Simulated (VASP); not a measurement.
CdAs2:

```
CELL_PARAMETERS angstrom
-4.01906 4.01906 2.36282
4.01906 -4.01906 2.36282
4.01906 4.01906 -2.36282
ATOMIC_POSITIONS crystal
Cd 0.75000 0.25000 0.50000
Cd 0.00000 0.00000 0.00000
As 0.37500 0.56329 0.68829
As 0.31329 0.12500 0.68829
As 0.87500 0.68671 0.31171
As 0.43671 0.62500 0.31171
```

The cell is a database's computed one.

- Program: VASP 6.6.1
- Task: relaxation of cell and atoms
- Functional: PBEsol
- Potentials or basis: VASP PAW PBE potentials, release 64 (Cd, As)
- Cutoff: 520 eV
- k mesh: 8 × 8 × 8
- Occupations: gaussian, width 0.02 eV
- Spin: no spin polarisation

At the start: pressure -0.9 GPa; volume 25.44 Å³/atom.

Task: Where does the relaxation end?

Result: Over 11 steps the energy falls by 3.5 meV/atom and the volume is 24.72 Å³/atom (-2.8 %); space group I4_122 (No. 98, to 0.05 Å).

Step by step:
| step | energy change (eV) | largest force (eV/Å) | pressure (GPa) | volume (Å³) |
| --- | --- | --- | --- | --- |
| 1 | 0.0000 | 0.1438 | -0.93 | 152.66 |
| 2 | -0.0146 | 0.1868 | 0.11 | 149.42 |
| 3 | -0.0150 | 0.1944 | 0.31 | 148.86 |
| 4 | -0.0200 | 0.0200 | 0.00 | 148.67 |
| 5 | -0.0200 | 0.0123 | -0.01 | 148.67 |
| 6 | -0.0204 | 0.0092 | -0.02 | 148.61 |
| 7 | -0.0208 | 0.0002 | -0.04 | 148.46 |
| 8 | -0.0208 | 0.0098 | 0.05 | 148.22 |
| 9 | -0.0208 | 0.0049 | 0.00 | 148.34 |
| 10 | -0.0208 | 0.0047 | 0.00 | 148.35 |
| 11 | -0.0208 | 0.0006 | 0.00 | 148.32 |

Final structure:
```
Cd As
1.0
    -3.98349    3.98349    2.33679
     3.98349   -3.98349    2.33679
     3.98349    3.98349   -2.33679
Cd As
2 4
Direct
  0.75000 0.25000 0.50000
  0.00000 0.00000 0.00000
  0.37500 0.56648 0.69148
  0.31648 0.12500 0.69148
  0.87500 0.68352 0.30852
  0.43352 0.62500 0.30852
```

Caveat: the PAW data sets were made with another functional, which shifts forces and pressure a little.

Run time: the PBEsol cell relaxation behind this (6 atoms in its input) took 9.3 min of wall time on 4 MPI ranks of Intel Xeon Platinum 8559C (Emerald Rapids). Launch command: `mpirun -np 4 vasp_std > vasp.out`. The host was shared with other jobs, which can slow a run.
